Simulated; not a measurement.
**Electric field gradients in PH₆NO₃**

The cell is a Materials Project structure (computed, not necessarily an observed phase).

```cif
data_PH6NO3
_symmetry_space_group_name_H-M 'P2_1/c'
_symmetry_Int_Tables_number 14
_cell_length_a 6.3121
_cell_length_b 8.2897
_cell_length_c 8.9531
_cell_angle_alpha 90.000
_cell_angle_beta 119.002
_cell_angle_gamma 90.000
loop_
_atom_site_label
_atom_site_type_symbol
_atom_site_symmetry_multiplicity
_atom_site_Wyckoff_symbol
_atom_site_fract_x
_atom_site_fract_y
_atom_site_fract_z
H1 H 4 e 0.8702 0.4551 0.6144
H5 H 4 e 0.8315 0.7777 0.4618
H9 H 4 e 0.3592 0.7696 0.6807
H13 H 4 e 0.3491 0.8525 0.5014
H17 H 4 e 0.2903 0.9659 0.6353
H21 H 4 e 0.5759 0.9036 0.6952
P P 4 e 0.9417 0.6094 0.6895
N N 4 e 0.3961 0.8720 0.6284
O33 O 4 e 0.7744 0.7316 0.5416
O37 O 4 e 0.8633 0.6212 0.8256
O41 O 4 e 0.2111 0.6300 0.7511
```

One atom of each set is listed.

Method: Kohn–Sham DFT, PBEsol, plane waves and PAW, scalar-relativistic, 420 eV cutoff, Γ-centred 4×3×3 k-points, Fermi–Dirac smearing 0.02 eV.

C_Q = eQV_zz/h, which is 24.18 MHz for Q = 1 b and V_zz = 10²¹ V/m²; η = (V_xx − V_yy)/V_zz. ν_Q = 3|C_Q|/[2I(2I − 1)].

²H: I = 1, Q = 2.858 mb; ¹⁴N: I = 1, Q = 20.44 mb; ¹⁷O: I = 5/2, Q = -25.58 mb. Q values from Pyykkö, Mol. Phys. 116, 1328 (2018).

(1) Give the quadrupolar parameters of the distinct sites.

## Answers

(1) 

| site | atoms | first shell | C_Q (MHz) | η | ν_Q (MHz) |
| --- | --- | --- | --- | --- | --- |
| H1 | 4 | 1 P at 1.41 Å | 0.115 | 0.01 | 0.173 |
| H5 | 4 | 1 O at 1.02 Å; also 1 O at 1.57 Å | 0.170 | 0.09 | 0.255 |
| H9 | 4 | 1 N at 1.05 Å; also 1 O at 1.78 Å | 0.171 | 0.02 | 0.257 |
| H13 | 4 | 1 N at 1.04 Å; also 1 O at 1.98 Å | 0.193 | 0.03 | 0.289 |
| H17 | 4 | 1 N at 1.05 Å; also 1 O at 1.75 Å | 0.170 | 0.02 | 0.255 |
| H21 | 4 | 1 N at 1.03 Å; also 1 O at 2.22 Å | 0.223 | 0.03 | 0.334 |
| N | 4 | 4 H at 1.03–1.05 Å | -0.418 | 0.97 | 0.627 |
| O33 | 4 | 1 H at 1.02 Å, 1 P at 1.59 Å, angle 120° | -6.87 | 0.63 | 1.03 |
| O37 | 4 | 1 P at 1.52 Å; also 2 H at 1.57–1.75 Å | -5.18 | 0.28 | 0.777 |
| O41 | 4 | 1 P at 1.52 Å; also 2 H at 1.78–1.98 Å | -4.39 | 0.10 | 0.659 |

At H9, H13, H17 and H21 V_zz points along its bond to N (within 3°) in each case. At H1, O37 and O41 V_zz points along its bond to P (within 2°) in each case. At H5 V_zz points along its bond to O (within 1°).

P has no stable isotope with a ground-state quadrupole moment in the table, so these sites are left out.

The largest force is 0.3 eV/Å, so the atoms aren't at the calculated equilibrium and relaxing them would move these values. The lattice is static: at room temperature ammonium may turn and average the couplings of its hydrogen. Where η is near 1 the sign of V_zz means little.

Time and hardware: the run behind this (44 atoms in its input) took 72 s on one thread of Arm Neoverse V2. Launch command: `dft run input.yaml --threads 1 --pin off --max-ram 2560MiB --backend cpu --events-out ev --progress --plain --runs-dir out`. The host was shared, and the program was a development build.
